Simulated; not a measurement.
# WN2 (P-6m2): exact exchange against the cheap answer (a further series)

One table from this session's results is given with a row withheld; the runs are named, their logs left out.

Method: DFT at several levels, plane waves, PAW.

1 further run of the same task is left out (set aside as unsound or not needed). Runs told in other sessions of the task aren't counted.

**The starting structure**

It takes space group P-6m2 (No. 187, hexagonal). The conventional cell has a = 2.914 Å, b = 2.914 Å, c = 3.906 Å, α = 90.00°, β = 90.00°, γ = 120.00°. N (site symmetry 3m) has 1 N at 1.42 Å and 3 W at 2.09 Å in its first shell of neighbours. Around W (site symmetry -6m2) lie 6 N at 2.09 Å.

As a file:

```xyz
3
Lattice="2.9145 0.0000 0.0000 -1.4572 2.5240 0.0000 0.0000 0.0000 3.9063" Properties=species:S:1:pos:R:3 pbc="T T T"
N     0.0000    0.0000    3.1976
N     0.0000    0.0000    0.7087
W     1.4572    0.8413    1.9531
```

At PBE, an earlier run found 3.13 GPa for this cell of 9.578 Å³/atom (10×10×6 mesh), gap on the mesh 1.37 eV. The cell is compressed at this level.

All runs below keep this geometry.

Levels to run, all on a 6×6×4 mesh: HSE06 form (screening 0.4 Å⁻¹); PBE0 form (fraction 0.1); Hartree–Fock. Hardware: 4 threads of Arm Neoverse V1, shared host.

An earlier series ran PBE on this mesh: volume 9.578 Å³/atom, pressure 3.19 GPa, gap on the mesh 1.28 eV.

The first run:

The input, input.yaml:

```yaml
crystal:
  lattice:
    - [2.9144742278, 0.0, 0.0]
    - [-1.4572371139, 2.52400872, 0.0]
    - [0.0, 0.0, 3.9062916503]
  atoms:
    - { symbol: "N", position: [0.0, 0.0, 0.8185723009] }
    - { symbol: "N", position: [0.0, 0.0, 0.1814276991] }
    - { symbol: W, position: [0.6666666667, 0.3333333333, 0.5] }
basis:
  ecutwfc: 420
  ecutrho_ratio: 4
kpoints:
  mp_grid: { grid: [6, 6, 4] }
hamiltonian:
  xc: { preset: hse06, exx: { coeff: 0.25, omega: 0.4 } }
scf:
  occupations: { method: gaussian, width: 0.05 }
  n_extra_bands: 10
output:
  forces: true
  stress: true
  eigenvalues: true
  populations: true
  dos: { projected: true, de: 0.02 }
```

Command:

```sh
$ dft run input.yaml --threads 4 --pin off --max-ram 8192MiB --backend cpu --events-out ev --progress --plain --runs-dir out
```

Steps of the session up to this table: HSE06 form (screening 0.4 Å⁻¹); PBE0 form (fraction 0.1); Hartree–Fock.

One table of the session follows, with a row left open; its other results are not shown here.

| level | gap on the mesh (eV) |
| --- | --- |
| PBE (earlier series) | 1.28 |
| HSE06 form (screening 0.4 Å⁻¹) | ? |
| PBE0 form (fraction 0.1) | 1.70 |
| Hartree–Fock | 5.24 |

**Question.** Estimate the row for HSE06 form (screening 0.4 Å⁻¹).

As computed: gap on the mesh (eV): 1.46. In the column «gap on the mesh (eV)» it lies between PBE (earlier series) (1.28) and PBE0 form (fraction 0.1) (1.70).

Against 1.28 eV at PBE, the runs with exact exchange give 1.46 (HSE06 form (screening 0.4 Å⁻¹)) to 5.24 eV (Hartree–Fock). Gaps are over this coarse mesh alone, and total energies of different levels can't be compared. The program warned that the SCF threshold is loose for the stress of this hybrid run.

To keep in mind: Warnings in the runs' records: stress scf threshold loose, stress exchange threshold loose.

Timing: 5 timed runs behind this (inputs of 3 atoms) took 0.69 to 18 s of wall time each (median 8.9 s), on 4 threads of Arm Neoverse V1. For example: PBE single point, 0.69 s; PBE fixed-volume relaxation, 6.7 s; Hartree-Fock single point, 18 s. The times give a sense of scale, and aren't a controlled comparison. The machines were shared, and the program was a development build.
